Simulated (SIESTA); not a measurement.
ThAs:

```xyz
2
Lattice="0.0000 2.9860 2.9860 2.9860 0.0000 2.9860 2.9860 2.9860 0.0000" Properties=species:S:1:pos:R:3 pbc="T T T"
Th    0.0000    0.0000    0.0000
As    2.9860    2.9860    2.9860
```

| Quantity | Value |
| --- | --- |
| Program | SIESTA 5.4.2 |
| Task | relaxation of cell and atoms |
| Functional | APBE |
| Potentials or basis | PseudoDojo 0.4 standard with unnamed-code NC actinides (PBE files) |
| Basis | DZP (energy shift 0.003 Ry; two zetas on semicore shells) |
| Grid cutoff | 1200 Ry |
| Energy shift | 0.003 Ry |
| k mesh | 6 × 6 × 6 |
| Occupations | fermi-dirac, width 0.05 eV |
| Spin | no spin polarisation |

At the start: pressure 8.5 GPa; volume 26.62 Å³/atom.

**Question.** Where does the relaxation end?

**Answer.** Over 6 steps the energy falls by 60.6 meV/atom and the volume is 29.12 Å³/atom (+9.4 %); space group Fm-3m (No. 225, to 0.05 Å).

Step by step:
```csv
step,energy change (eV),largest force (eV/Å),pressure (GPa),volume (Å³)
1,0.0000,0.0000,8.51,53.25
2,-0.0184,0.0000,7.48,53.62
3,-0.1082,0.0000,2.40,56.54
4,-0.1211,0.0000,0.33,58.04
5,-0.1213,0.0000,-0.05,58.29
6,-0.1213,0.0000,0.02,58.25
```

Final structure:
```xyz
2
Lattice="0.0000 3.0767 3.0767 3.0767 0.0000 3.0767 3.0767 3.0767 0.0000" Properties=species:S:1:pos:R:3 pbc="T T T"
Th    0.0000    0.0000    0.0000
As    3.0767    3.0767    3.0767
```

Caveat: short orbitals over semicore shells can move pressures by several GPa; the potentials were made for another functional, which shifts forces and pressure; the basis of atomic orbitals isn't converged, which shifts pressures, moduli and gaps.

Time and hardware: the APBE cell relaxation behind this (2 atoms in its input) needed 13 min on one thread of Arm Neoverse V1. Launch command: `siesta < ThAs.fdf > ThAs.out 2>&1`. The host was shared with other jobs.
